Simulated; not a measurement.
**Charge transition levels of the Zn on the Ga site in GaP, term by term**

Level of theory: DFT PBE, scalar-relativistic, plane waves, PAW. (420 eV cutoff, 2×2×2 k-mesh, Gaussian smearing of 0.01 eV, collinear spin in charge 0 alone)

Host crystal, relaxed:

```
Ga P
1.0
     0.00000    2.75256    2.75256
     2.75256    0.00000    2.75256
     2.75256    2.75256    0.00000
Ga P
1 1
Cartesian
  0.0000 0.0000 0.0000
  4.1288 4.1288 4.1288
```

The Zn on the Ga site was set at (0.000, 0.000, 0.000) of the host cell, in a supercell of 16 sites (334 Å³), relaxed at fixed cell in each charge q, from a start with the atoms near it displaced at random. The host's Kohn–Sham gap is 1.58 eV and its static dielectric constant 12.9 (mean). For each charge: the supercell's free energy over the neutral one with q electrons exchanged at the valence band top, F(q) − F(0) + qE_v; the image-charge term; and the term that aligns the potential far from the defect with the host's.

```tsv
q	F(q) − F(0) + qE_v (eV)	image charge (eV)	alignment (eV)
0	0.000	0.000	0.000
-1	0.011	0.233	0.102
```

Add the terms and find the levels between neighbouring charges, ε(q/q′) = [A(q′) − A(q)]/(q − q′), with and without the two corrections.

A(q): 0.000 eV for 0, 0.346 eV for -1.
```
 level corrected (eV over E_v) uncorrected (eV)
(0/-1)                     0.35              0.01
```

As a check, a point charge in a simple cubic cell of this volume has q²αe²/(2εL) = 0.229 q² eV (e² = 14.40 eV Å, α = 2.837, L = 6.94 Å); the shape of the real cell can change it somewhat. The term grows as q², so it pushes donor levels down and acceptor levels up. The program doubts the alignment for q = -1, so levels beside it are uncertain by about that term.

Which of these charges is lowest with the Fermi level at the valence band top, at mid-gap and at the conduction band bottom?

The line A(q) + qE_F that lies lowest gives the charge: 0 at E_F = 0.00 eV, -1 at E_F = 0.79 eV, -1 at E_F = 1.58 eV. In charge 0 the cell has partly filled levels, from a carrier spread over the host's bands, a defect level that the small cell broadens into a band, or a degenerate defect level, so the levels beside it are doubtful. Charges beyond those computed could lie lower near the band edges.

The neutral defect forms at 0.75 eV with atoms taken from and returned to the elements. What are the formation energies at those three Fermi levels, and what share of sites would hold the defect at 1200 K with E_F at mid-gap, if the host still stood at that temperature?

E_f = E_f(0) + A(q) + qE_F = 0.75, 0.30, -0.49 eV. In the dilute limit the share is exp(−E_f/k_BT) = exp(−0.302/0.1034) = 0.054, leaving out degeneracy and vibrational entropy. A negative value marks a Fermi level that can't be reached at these chemical potentials: the defect would form first and pull it back. Both elements stand at their elemental potentials, a limit that the host or competing compounds often put out of reach. The small cell and the narrow Kohn–Sham gap leave errors of tenths of an eV or more, which change the share by orders of magnitude.

Cost: 3 runs of about 14 core-minutes in all, on Intel Xeon Processor @ 2.70GHz (shared hosts).